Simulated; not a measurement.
Set up this calculation, as the native input.

| Property | Result |
| --- | --- |
| Task | relaxation of cell and atoms |
| Functional | revPBE |
| Dispersion | D3(BJ) |
| Potentials or basis | built-in PAW |
| Cutoff | 420 eV (not typed: the program's choice for these potentials) |
| k mesh | 8 × 8 × 4 |
| Occupations | fermi-dirac, width 0.05 eV |
| Spin | no spin polarisation |

The system is CuCl.

```
Cu Cl
1.0
     3.91000    0.00000    0.00000
    -1.95500    3.38616    0.00000
     0.00000    0.00000    6.42000
Cu Cl
2 2
Direct
  0.66667 0.33333 0.50000
  0.33333 0.66667 0.00000
  0.66667 0.33333 0.88500
  0.33333 0.66667 0.38500
```

The input as run:

input.yaml

```yaml
crystal:
  lattice:
    - [3.91, 0.0, 0.0]
    - [-1.955, 3.3861593288, 0.0]
    - [0.0, 0.0, 6.42]
  atoms:
    - { symbol: Cu, position: [0.6666666667, 0.3333333333, 0.5] }
    - { symbol: Cu, position: [0.3333333333, 0.6666666667, 0.0] }
    - { symbol: Cl, position: [0.6666666667, 0.3333333333, 0.885] }
    - { symbol: Cl, position: [0.3333333333, 0.6666666667, 0.385] }
hamiltonian:
  xc: revpbe
  pseudopotentials: { kind: paw }
  dispersion: d3bj
kpoints:
  mp_grid: { grid: [8, 8, 4] }
scf:
  occupations: { method: fermi_dirac, width: 0.05 }
output:
  forces: true
  stress: true
  eigenvalues: true
relax:
  f_tol: 0.01
  max_steps: 40
  cell: { stress_tol: 0.05 }
```

Potentials or basis: built-in PAW.

Command:

```bash
$ dft run input.yaml --threads 2 --pin off --max-ram 5632MiB --backend cpu --events-out ev --progress --plain --runs-dir out
```

It gave:

The relaxed volume is 18.78 Å³/atom, the relaxed cell is a = 3.710 Å, b = 3.710 Å, c = 6.300 Å, α = 90.00°, β = 90.00°, γ = 120.00° and the space group after relaxing (to 0.05 Å) is P6_3mc (No. 186). The energy gained by relaxing is 44.8 meV/atom and the ionic steps are 7. The pressure after relaxing is 0.0 GPa. The band gap on the k mesh is 0.80 eV, direct.

Caveat: the plane-wave basis is chosen anew once the cell has moved, so the energies of steps on either side of that aren't comparable; the volume moved by -12 % from the deposited cell, more than functionals usually miss; the PAW data sets come from PBE, with cores solved anew for the run's functional, which leaves a small shift of forces and pressure.

Wall time 26 s on 2 threads of Intel(R) Xeon(R) Processor @ 2.70GHz, on a shared host, peak memory 0.41 GiB.
